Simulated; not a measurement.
Runs of the program on SrMn2As2. It takes space group P-3m1 (No. 164, trigonal). The conventional cell has a = 4.076 Å, b = 4.076 Å, c = 7.351 Å, α = 90.00°, β = 90.00°, γ = 120.00°. Sr (site symmetry -3m) has 6 As at 3.14 Å as nearest neighbours. Around As (site symmetry 3m) lie 4 Mn at 2.43 to 2.48 Å. Mn (site symmetry 3m) has 4 As at 2.43 to 2.48 Å as nearest neighbours. The cell is a database's computed one.

```tsv
spin	fixed moment (μB)	pressure (GPa)	moment (μB)	largest force (eV/Å)
collinear, ferromagnetic start	12.0	14.9	12.00	1.61
collinear, ferromagnetic start	4.0	-8.0	4.00	0.79
collinear, ferromagnetic start	6.0	-3.7	6.00	0.18
collinear, program default start	0.0	(b)	0.00	1.44
collinear, ferromagnetic start	16.0	31.6	16.00	2.99
collinear, ferromagnetic start	2.0	(d)	2.00	(c)
collinear, ferromagnetic start	8.0	(a)	8.00	0.58
collinear, ferromagnetic start	10.0	9.1	10.00	1.39
```

Alike in all rows: task single point; level PBEsol; potentials or basis built-in PAW; cell as given; k mesh 6 × 6 × 3; cutoff (eV) 420; smearing fermi-dirac 0.05 eV.

Problem. Estimate the missing entries.

Solution. (a) 2.2; (b) -11.4; (c) 1.31; (d) -10.5.

Caveats: the total moment is fixed, so each spin has its own Fermi level; the PAW data sets come from PBE, with cores solved anew for the run's functional, which leaves a small shift of forces and pressure; the thresholds are loose for stress; forces of over 1 eV/Å show positions far from the minimum, so gaps and moduli don't describe the material at rest (some runs); the pressure on the cell as given is tens of GPa (some runs).

Time and hardware: 8 timed runs behind this (PBEsol single point; inputs of 5 atoms) needed 5.5 to 14 s of wall time each (median 12 s), on one thread of Intel Xeon at 2.3 GHz. Launch command: `dft run input.yaml --threads 1 --pin off --max-ram 3584MiB --backend cpu --events-out ev --progress --plain --runs-dir out`. The hosts were shared, and the program was a development build.
